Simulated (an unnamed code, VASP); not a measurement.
**MoS3 in VASP and in the unnamed code**

```xyz
4
Lattice="4.5370 0.0000 0.0000 0.0000 4.5370 0.0000 0.0000 0.0000 4.5370" Properties=species:S:1:pos:R:3 pbc="T T T"
Mo    0.0000    0.0000    0.0000
S     0.0000    0.0000    2.2685
S     0.0000    2.2685    0.0000
S     2.2685    0.0000    0.0000
```

Alike in both runs: task relaxation of cell and atoms; functional PBE; k mesh 4 × 4 × 4; occupations gaussian, width 0.1 eV; no spin polarisation; Hubbard terms Mo d U = 4.38 eV.

|  | VASP | unnamed code |
| --- | --- | --- |
| version | VASP 6.6.1 | unnamed code |
| potentials or method | VASP PAW PBE potentials, release 64 (Mo_sv, S) | scalar-relativistic, plane waves, PAW |
| plane-wave cutoff (eV) | 600 | 420 |
| valence electrons in the cell | 32 | 32 |

```tsv
	VASP	unnamed code	unnamed code less VASP
gap on the k mesh at the Fermi level, each at its own relaxed structure (eV)	none	none	-
relaxed volume (Å³/atom)	26.05	25.75	-0.296
relaxed cell length with the largest relative difference (Å)	4.706	4.688	-0.0179
energy change over the relaxation (meV/atom)	-84	-66	+17.5
```

The programs project onto different local orbitals, so the same U acts differently. A gap of «none» marks a metal or a gap that the smearing closes. The unnamed code warned: «filled_band_counts_differ_across_k_points».

Caveats: U without spin polarisation on a metal has little footing.

How long it took:

- unnamed code: 3.1 s of wall time on 1 thread of an Intel Xeon Platinum 8559C (Emerald Rapids), started by `dft run input.yaml --threads 1 --pin off --max-ram 2560MiB --backend cpu --events-out ev --progress --plain --runs-dir out`.

Each run was timed once on a shared host, so it is rough. The unnamed code's time covers its whole relaxation, of 3 steps. The unnamed code was a development build.
